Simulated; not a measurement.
Crystal: SiO2 (Cristobalite).

```
Si O
1.0
     4.98200    0.00000    0.00000
     0.00000    4.98200    0.00000
     0.00000    0.00000    6.96300
Si O
4 8
Direct
  0.79897 0.20103 0.75000
  0.70103 0.70103 0.50000
  0.20103 0.79897 0.25000
  0.29897 0.29897 0.00000
  0.10347 0.23989 0.82187
  0.26011 0.60347 0.07187
  0.89653 0.76011 0.32187
  0.73989 0.39653 0.57187
  0.60347 0.26011 0.92813
  0.76011 0.89653 0.67813
  0.39653 0.73989 0.42813
  0.23989 0.10347 0.17813
```

| Property | Result |
| --- | --- |
| Program | unnamed code |
| Task | relaxation of cell and atoms |
| Functional | RPBE |
| Potentials or basis | built-in PAW |
| Cutoff | 420 eV (not typed: the program's choice for these potentials) |
| k mesh | 6 × 6 × 4 |
| Occupations | fermi-dirac, width 0.05 eV |
| Spin | no spin polarisation |

At the start: volume 14.40 Å³/atom.

Where does the relaxation end?

It ends after 10 steps and the volume is 15.78 Å³/atom (+9.5 %); space group P4_12_12 (No. 92, to 0.05 Å).

Step by step:
```tsv
step	energy change (eV)	largest force (eV/Å)	volume (Å³)
1	0.0000	0.5452	172.82
2	-0.1728	0.2652	178.00
3	-0.2260	0.0216	183.64
4	-0.2251	0.0051	184.23
5	-0.2234	0.0105	184.95
6	-0.2750	0.0103	184.95
7	-0.2729	0.0043	187.68
8	-0.2701	0.0143	188.79
9	-0.2687	0.0018	189.31
10	-0.2822	0.0018	189.31
```

Final structure:
```
Si O
1.0
     5.13523    0.00000    0.00000
     0.00000    5.13523    0.00000
     0.00000    0.00000    7.17877
Si O
4 8
Direct
  0.79056 0.20944 0.75000
  0.70944 0.70944 0.50000
  0.20944 0.79056 0.25000
  0.29056 0.29056 0.00000
  0.08706 0.24231 0.82878
  0.25769 0.58706 0.07878
  0.91294 0.75769 0.32878
  0.74231 0.41294 0.57878
  0.58706 0.25769 0.92122
  0.75769 0.91294 0.67122
  0.41294 0.74231 0.42122
  0.24231 0.08706 0.17122
```

Caveat: the plane-wave basis is chosen anew once the cell has moved, so the energies of steps on either side of that aren't comparable; the pressure holds a Pulay correction of +0.4 GPa for the finite cutoff; the PAW data sets come from PBE, with cores solved anew for the run's functional, which leaves a small shift of forces and pressure.

Cost: the RPBE cell relaxation behind this (12 atoms in its input) needed 61 s on 4 threads of Arm Neoverse V2, with a peak memory of 0.56 GiB. The command was `dft run input.yaml --threads 4 --pin off --max-ram 11264MiB --backend cpu --events-out ev --progress --plain --runs-dir out`. The host was shared, so the time is rough. The program was a development build.
